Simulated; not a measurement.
## Ba3MgTa2O9: field gradients at two levels of theory

Cell: a COD entry whose atoms were relaxed with PBE, the cell held.

```xyz
15
Lattice="5.7738 0.0000 0.0000 -2.8869 5.0003 0.0000 0.0000 0.0000 7.0938" Properties=species:S:1:pos:R:3 pbc="T T T"
Ba    0.0000    3.3335    4.7075
Ba    2.8869    1.6668    2.3863
Ba    0.0000    0.0000    0.0000
Mg    0.0000    0.0000    3.5469
Ta    0.0000    3.3335    1.2583
Ta    2.8869    1.6668    5.8355
O     2.8869    0.0000    0.0000
O    -1.4435    2.5001    0.0000
O     1.4435    2.5001    0.0000
O     0.0000    1.7110    2.3104
O     1.4052    4.1448    2.3104
O    -1.4052    4.1448    2.3104
O     1.4818    0.8555    4.7834
O     2.8869    3.2893    4.7834
O     4.2921    0.8555    4.7834
```

Atoms are numbered from 1 in the order listed; like atoms form one site, named after its first atom.

First run. Computed with an electronic-structure code: DFT, PBE, plane waves and PAW, scalar-relativistic, 420 eV cutoff, Γ-centred 5×5×4 k-points, Fermi–Dirac smearing 0.02 eV.

```json
{"site": "Ba1", "atom": "1", "V_zz (10²¹ V/m²)": "0.78", "η": "0.00"}
{"site": "Ba3", "atom": "3", "V_zz (10²¹ V/m²)": "-1.07", "η": "0.00"}
{"site": "Mg", "atom": "4", "V_zz (10²¹ V/m²)": "-0.13", "η": "0.00"}
{"site": "Ta", "atom": "5", "V_zz (10²¹ V/m²)": "3.21", "η": "0.00"}
{"site": "O7", "atom": "7", "V_zz (10²¹ V/m²)": "2.17", "η": "0.03"}
{"site": "O10", "atom": "10", "V_zz (10²¹ V/m²)": "0.43", "η": "0.65"}
```

Second run. The same atoms and settings, except that the gradients are read without the response of the frozen cores to their surroundings (frozen_core: stored), which the first run includes.

(1) Given the first result, estimate the second.

Results:

(1) 

| site | atom | V_zz | η | change of V_zz |
| --- | --- | --- | --- | --- |
| Ba1 | 1 | 0.71 | 0.00 | -0.07 |
| Ba3 | 3 | -0.96 | 0.00 | +0.11 |
| Mg | 4 | -0.13 | 0.00 | 0.00 |
| Ta | 5 | 2.71 | 0.00 | -0.50 |
| O7 | 7 | 2.25 | 0.03 | +0.08 |
| O10 | 10 | 0.45 | 0.57 | +0.02 |

The largest change of V_zz is on Ta, from 3.21 to 2.71. In per cent, |V_zz| changes by -10 to -9 on Ba, -16 on Ta, +4 on O (all sites that start above 0.5).

Without spin–orbit coupling the gradients at and beside Ta can be off by some per cent, at some sites by more.
For the first run: With these PAW files V_zz is typically within 2 to 3 % of all-electron values, but misses above 10 % occur on Ta.

Of two timed runs behind this (inputs of 15 atoms), the shorter took 21 s of wall time and the longer 74 s, on one thread of Arm Neoverse V2. Launch command: `dft run input.yaml --threads 1 --pin off --max-ram 2560MiB --backend cpu --events-out ev --progress --plain --runs-dir out`. The hosts were shared, and the program was a development build.
